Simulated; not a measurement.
Crystal: SnSb (Stistaite).

```
CELL_PARAMETERS angstrom
2.15341 1.24327 3.57375
-2.15341 1.24327 3.57375
0.00000 -2.48655 3.57375
ATOMIC_POSITIONS crystal
Sb 0.50000 0.50000 0.50000
Sn 0.00000 0.00000 0.00000
```

```yaml
Program: an electronic-structure code
Task: relaxation of cell and atoms
Functional: PBEsol
Potentials_or_basis: all-electron LAPW, scalar-relativistic
Basis_error_allowed: 0.001 eV/atom
k_mesh: 8 × 8 × 8
Occupations: fermi-dirac, width 0.05 eV
Spin: no spin polarisation
```

At the start: volume 28.70 Å³/atom.

Q: How do energy, volume and symmetry change on relaxing?

A: Over 4 steps the energy falls by 2.5 meV/atom and the volume is 28.20 Å³/atom (-1.8 %); space group Fm-3m (No. 225, to 0.05 Å).

Step by step:
```csv
step,energy change (eV),largest force (eV/Å),volume (Å³)
1,0.0000,0.0000,57.41
2,-0.0038,0.0000,55.77
3,-0.0050,0.0000,56.39
4,-0.0050,0.0000,56.39
```

Final structure:
```cif
data_structure
_symmetry_space_group_name_H-M 'P 1'
_symmetry_Int_Tables_number 1
_cell_length_a 4.3047
_cell_length_b 4.3047
_cell_length_c 4.3047
_cell_angle_alpha 59.990
_cell_angle_beta 59.990
_cell_angle_gamma 59.990
_cell_volume 56.39
loop_
_atom_site_label
_atom_site_type_symbol
_atom_site_fract_x
_atom_site_fract_y
_atom_site_fract_z
_atom_site_occupancy
Sb1 Sb 0.50000 0.50000 0.50000 1
Sn1 Sn 0.00000 0.00000 0.00000 1
```

Time and hardware: the PBEsol cell relaxation behind this (2 atoms in its input) took 16 s of wall time on one thread of AMD EPYC 9R45 (Zen 5), with a peak memory of 0.48 GiB. The command was `dft run input.yaml --threads 1 --pin off --max-ram 3072MiB --backend cpu --events-out ev --progress --plain --runs-dir out`. The host was shared with other jobs. The program was a development build.
